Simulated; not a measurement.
**Convergence of MgPd₃ with the half-step-shifted k-point mesh**

The calculation used DFT PBE, scalar-relativistic, plane waves, PAW.

```xyz
4
Lattice="-1.9881 1.9881 3.8681 1.9881 -1.9881 3.8681 1.9881 1.9881 -3.8681" Properties=species:S:1:pos:R:3 pbc="T T T"
Mg    0.0000    0.0000    0.0000
Pd    0.0000    0.0000    3.8681
Pd    0.0000    1.9881    1.9341
Pd    1.9881    0.0000    1.9341
```

```json
{"plane-wave cutoff": "420 eV", "occupation rule": "Gaussian smearing, 0.1 eV", "spin treatment": "unpolarised"}
```

The atoms stay fixed while the half-step-shifted k-point mesh is varied. ΔE is the energy extrapolated to zero smearing, less that of the reference run (14×14×14 Γ-centred mesh, Gaussian smearing 0.1 eV). The cell isn't necessarily relaxed at this level. Pressure is positive in compression.

```
shifted mesh  ΔE (meV/atom) P (GPa) irreducible points
       8×8×8          -0.90     3.58                  56
    10×10×10           0.08     3.58                  99
    12×12×12          -0.07     3.57                 159
```

Cost: 3 timed runs behind this (PBE single point; inputs of 4 atoms) took 3.4 to 8.9 s of wall time each, on 2 threads (processor not recorded). The program was a development build.
